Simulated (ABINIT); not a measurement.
Runs of ABINIT 10.8.3 (patched build) on TiAs. It takes space group P6_3/mmc (No. 194, hexagonal). The conventional cell has a = 3.680 Å, b = 3.680 Å, c = 6.024 Å, α = 90.00°, β = 90.00°, γ = 120.00°. As (site symmetry -6m2) has 6 Ti at 2.60 Å as nearest neighbours. Around Ti (site symmetry -3m) lie 6 As at 2.60 Å. The cell is a database's computed one.

| level | gap on the mesh (eV) | pressure (GPa) |
| --- | --- | --- |
| r2SCAN | none | (a) |
| LDA | none | -6.4 |
| PBEsol | none | -3.3 |
| AM05 | none | (b) |
| BLYP | none | 6.8 |

Alike in all rows: task band structure; potentials or basis JTH PAW PBE v2.0; no spin polarisation; cell as given; k mesh 8 × 8 × 5; cutoff (eV) 490; smearing fermi-dirac 0.05 eV.

Estimate the missing entries.

(a) -1.1; (b) -3.6.

Caveats: the PAW data sets were made with another functional, which shifts forces and pressure a little.

A k mesh can miss the band edges, and the runs leave out spin-orbit coupling on As.

A gap of «none» marks a metal or a gap under the smearing width.

Wall-clock times with 4 atoms in the input: LDA band structure, 3.3 min; BLYP band structure, 3.3 min; AM05 band structure, 3.3 min; PBEsol band structure, 3.5 min; r2SCAN band structure, 9.1 min. They ran on one thread of Arm Neoverse V2. This isn't a like-for-like benchmark. The hosts were shared, so the times are rough.
